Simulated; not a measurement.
**InGaP2: convergence and cost**

The task here is to estimate one member of a computed series from the others.

Computed with an electronic-structure code (DFT PBEsol, scalar-relativistic, plane waves, PAW for the base; runs at other levels say so in their headings and inputs, unless a step's input says otherwise).

2 further runs of the same task are left out: 1 that didn't finish, 1 set aside as unsound or not needed. Runs told in other sessions of the task aren't counted.

### Starting point

The structure is trigonal, space group R3m (No. 160). Conventional cell: a = 4.055 Å, b = 4.055 Å, c = 19.903 Å, α = 90.00°, β = 90.00°, γ = 120.00°. Around In (site symmetry 3m) lie 4 P at 2.52 to 2.58 Å. Around Ga (site symmetry 3m) lie 4 P at 2.38 to 2.45 Å. P (site symmetry 3m) has 1 Ga at 2.38 Å and 3 In at 2.52 Å in its first shell of neighbours. P (site symmetry 3m) has 3 Ga at 2.45 Å and 1 In at 2.58 Å in its first shell of neighbours.

As a file:

```cif
data_structure
_symmetry_space_group_name_H-M 'R3m:H'
_symmetry_Int_Tables_number 160
_cell_length_a 4.0547
_cell_length_b 4.0547
_cell_length_c 19.9030
_cell_angle_alpha 90.000
_cell_angle_beta 90.000
_cell_angle_gamma 120.000
_cell_volume 283.38
loop_
_atom_site_label
_atom_site_type_symbol
_atom_site_symmetry_multiplicity
_atom_site_Wyckoff_symbol
_atom_site_fract_x
_atom_site_fract_y
_atom_site_fract_z
_atom_site_occupancy
In1 In 3 a 0.33333 0.66667 0.16642 1
Ga1 Ga 3 a 0.66667 0.33333 0.33311 1
P1 P 3 a 0.66667 0.33333 0.21376 1
P2 P 3 a 0.33333 0.66667 0.03671 1
```

Source of the structure: the Materials Project (structure only). It is taken as it stands there.

### The base run, which the others are set against

input.yaml

```yaml
crystal:
  lattice:
    - [2.0273717651, 1.1705036343, 6.6343427726]
    - [-2.0273717651, 1.1705036343, 6.6343427726]
    - [0.0, -2.3410072687, 6.6343427726]
  atoms:
    - { symbol: In, position: [0.500247, 0.500247, 0.500247] }
    - { symbol: Ga, position: [0.000219, 0.000219, 0.000219] }
    - { symbol: P, position: [0.119575, 0.119575, 0.119575] }
    - { symbol: P, position: [0.629958, 0.629958, 0.629958] }
basis:
  ecutwfc: 420
kpoints:
  mp_grid: { grid: [12, 12, 12] }
hamiltonian:
  xc: pbesol
scf:
  occupations: { method: gaussian, width: 0.02 }
output:
  forces: true
  stress: true
  eigenvalues: true
  populations: true
  write_density: true
  write_potential: true
  elf: true
  volumetric_format: npy
```

Its results, from an earlier run: -2687.4373 eV/atom at zero smearing, pressure -2.60 GPa, largest force 0.057 eV/Å, gap on the mesh 0.48 eV, in 8 SCF cycles and 38 s.

Set-up of the first run:

input.yaml

```yaml
crystal:
  lattice:
    - [2.0273717651, 1.1705036343, 6.6343427726]
    - [-2.0273717651, 1.1705036343, 6.6343427726]
    - [0.0, -2.3410072687, 6.6343427726]
  atoms:
    - { symbol: In, position: [0.500247, 0.500247, 0.500247] }
    - { symbol: Ga, position: [0.000219, 0.000219, 0.000219] }
    - { symbol: P, position: [0.119575, 0.119575, 0.119575] }
    - { symbol: P, position: [0.629958, 0.629958, 0.629958] }
basis:
  ecutwfc: 420
kpoints:
  mp_grid: { grid: [12, 12, 12] }
hamiltonian:
  xc: lda
scf:
  occupations: { method: gaussian, width: 0.02 }
output:
  forces: true
  stress: true
  eigenvalues: true
```

Started as:

```sh
> dft run input.yaml --threads 1 --pin off --max-ram 2560MiB --backend cpu --events-out ev --progress --plain --runs-dir out
```

Steps of the session up to this table: Functional: LDA; Functional set to PBE; Functional set to r2SCAN; Functional: HSE06; Functional: PBE0.

One table of the session follows, with a row left open; its other results are not shown here.

| functional | gap on the mesh (eV) | pressure (GPa) | largest force (eV/Å) |
| --- | --- | --- | --- |
| PBEsol | 0.48 | -2.6 | 0.057 |
| LDA | 0.36 | -4.4 | 0.071 |
| PBE | 0.55 | 0.1 | 0.063 |
| r2SCAN | 0.95 | -1.9 | 0.049 |
| HSE06 | 1.34 | -1.9 | 0.094 |
| PBE0 | ? | ? | ? |

Q: Estimate the row for PBE0 from the others.

The run gave: gap on the mesh (eV): 1.94; pressure (GPa): -2.1; largest force (eV/Å): 0.097. In the column «gap on the mesh (eV)» it is the highest.

To keep in mind: Warnings in the runs' records: stress exchange threshold loose, stress scf threshold loose.

Wall time of the runs with 4 atoms in the input, where recorded: LDA single point, 27 s; PBE single point, 28 s; PBEsol single point, 39 s; r2SCAN single point, 65 s; PBEsol single point with spin-orbit coupling, 2.6 min; PBE0 single point, 3.6 min; HSE06 single point, 3.8 min. They ran on one thread of AMD EPYC 7R43 (Zen 3) or Intel Xeon Platinum 8375C (Ice Lake). Each time covers all that its run computed. The hosts were shared with other jobs. The program was a development build.
